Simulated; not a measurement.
Write the native input for the program that does the following.

* Task: relaxation of cell and atoms
* Functional: r2SCAN
* Dispersion: D3(BJ)
* Potentials or basis: built-in PAW
* Cutoff: 500 eV (not typed: the program's choice for these potentials)
* k mesh: 6 × 6 × 5
* Occupations: fermi-dirac, width 0.05 eV
* Spin: no spin polarisation

SiO2:

```xyz
9
Lattice="5.0605 0.0000 0.0000 -2.5303 4.3825 0.0000 0.0000 0.0000 5.5414" Properties=species:S:1:pos:R:3 pbc="T T T"
Si    2.5303    0.0000    0.0000
Si    1.2651    2.1913    3.6942
Si   -1.2651    2.1913    1.8471
O    -0.9468    3.4683    0.9236
O     0.0000    1.8284    2.7707
O     1.5835    0.9142    4.6178
O     3.4770    0.9142    0.9236
O     2.5303    2.5541    2.7707
O     0.9468    3.4683    4.6178
```

The cell comes from a database or a generator and needn't be the stable form of this composition.

One way to write it, as run:

input.yaml

```yaml
crystal:
  lattice:
    - [5.0605222284, 0.0, 0.0]
    - [-2.5302611142, 4.3825408062, 0.0]
    - [0.0, 0.0, 5.54135331]
  atoms:
    - { symbol: Si, position: [0.5, 0.0, 0.0] }
    - { symbol: Si, position: [0.5, 0.5, 0.6666666667] }
    - { symbol: Si, position: [0.0, 0.5, 0.3333333333] }
    - { symbol: O, position: [0.20860537, 0.79139463, 0.1666666667] }
    - { symbol: O, position: [0.20860537, 0.41721074, 0.5] }
    - { symbol: O, position: [0.41721074, 0.20860537, 0.8333333333] }
    - { symbol: O, position: [0.79139463, 0.20860537, 0.1666666667] }
    - { symbol: O, position: [0.79139463, 0.58278926, 0.5] }
    - { symbol: O, position: [0.58278926, 0.79139463, 0.8333333333] }
hamiltonian:
  xc: r2scan
  pseudopotentials: { kind: paw }
  dispersion: d3bj
kpoints:
  mp_grid: { grid: [6, 6, 5] }
scf:
  occupations: { method: fermi_dirac, width: 0.05 }
output:
  forces: true
  stress: true
  eigenvalues: true
  write_density: true
  write_potential: true
  elf: true
  volumetric_format: npy
relax:
  f_tol: 0.01
  max_steps: 40
  cell: { stress_tol: 0.05 }
```

Potentials or basis: built-in PAW.

Command:

```bash
$ dft run input.yaml --threads 4 --pin off --max-ram 11264MiB --backend cpu --events-out ev --progress --plain --runs-dir out
```

It gave:

The relaxed volume is 13.57 Å³/atom, the relaxed cell is a = 5.048 Å, b = 5.048 Å, c = 5.534 Å, α = 90.00°, β = 90.00°, γ = 120.00° and the space group after relaxing (to 0.05 Å) is P6_422 (No. 181). The energy gained by relaxing is 0.2 meV/atom. The ionic steps are 6, the pressure after relaxing is 0.0 GPa and the band gap on the k mesh is 6.31 eV, indirect (least direct gap 6.50 eV).

Caveat: odd divisions of the mesh miss points on the zone boundary, where band edges often lie, so the gap on the mesh can be too wide; the plane-wave basis is chosen anew once the cell has moved, so the energies of steps on either side of that aren't comparable; the PAW data sets come from PBE, with cores solved anew for the run's functional, which leaves a small shift of forces and pressure; the dispersion damping was fitted for another functional or another form of the correction.

Run time: 30 s on 4 threads of Arm Neoverse V2, on a shared host, peak memory 0.67 GiB.
